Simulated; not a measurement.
## VRu: pressure against volume scale

Results calculated with an electronic-structure code, not measured. Periodic Kohn-Sham DFT of a crystal at fixed atoms, scaled to volume_scale times the given cell; pressure positive in compression, energy less spherical unpolarised free atoms, largest_vzz the field gradient of largest size among the nuclei.

The cell before it is scaled or strained (space group Pm-3m, No. 221):
```
CELL_PARAMETERS angstrom
3.00280 0.00000 0.00000
0.00000 3.00280 0.00000
0.00000 0.00000 3.00280
ATOMIC_POSITIONS crystal
V 0.50000 0.50000 0.50000
Ru 0.00000 0.00000 0.00000
```

Settings of every row: method frozen-core PAW; functional LDA; relativity scalar; k mesh 12x12x12; filling fermi-dirac; smearing width 0.05 eV; wave cutoff 420 eV; paw set soft_2.

Atom:
| element | start moment (bohr magneton) |
| --- | --- |
| V | 1.5 |
| Ru | 0 |

Limits: PAW files made with PBE; the cell comes from a prototype or a list of computed structures and needn't be the stable phase.

| row | volume scale | V (Å³/atom) | pressure (GPa) |
| --- | --- | --- | --- |
| 1 | 0.96 | 12.996 | -4.023 |
| 2 | 0.98 | 13.267 | -9.408 |
| 3 | 1 | 13.538 | ? |
| 4 | 1.02 | 13.809 | -18.479 |
| 5 | 1.04 | 14.079 | -22.278 |

Cell moment is 0 bohr magneton in every row.

Question: what pressure should row 3 give?

Worked fit of pressure. Take u = (V_r/V)^(2/3) − 1 with V_r = 13.538 Å³ an atom, which is twice the finite (Eulerian) strain; such expansions in the strain, on which the Birch-Murnaghan equation of state is built, carry the rest volume and the bulk modulus. The shown rows have u = 0.02761, 0.01357, -0.01313, -0.02578. Least squares give pressure = −14.2042 + 339.865 × u + 1041.4 × u² GPa; a straight line predicts inner rows, each left out in turn, worse (root mean square 0.43 against 0.02 GPa). The rows lie off it by 0.004, -0.008, 0.008, -0.004 (root mean square 0.0063 GPa). The withheld row has u = 0, so the fit gives −14.2042 + 339.865 × (0) + 1041.4 × (0)² = -14.204 GPa.

The calculation gave -14.207 GPa. The fit lies 0.003 GPa (0.016 % of the column's range) above it; its largest miss of a shown row is 0.008 GPa.

Run times: 5 timed runs behind this (inputs of 2 atoms) needed 15 to 30 s of wall time each (median 19 s), on one thread (processor not recorded). The program was a development build.
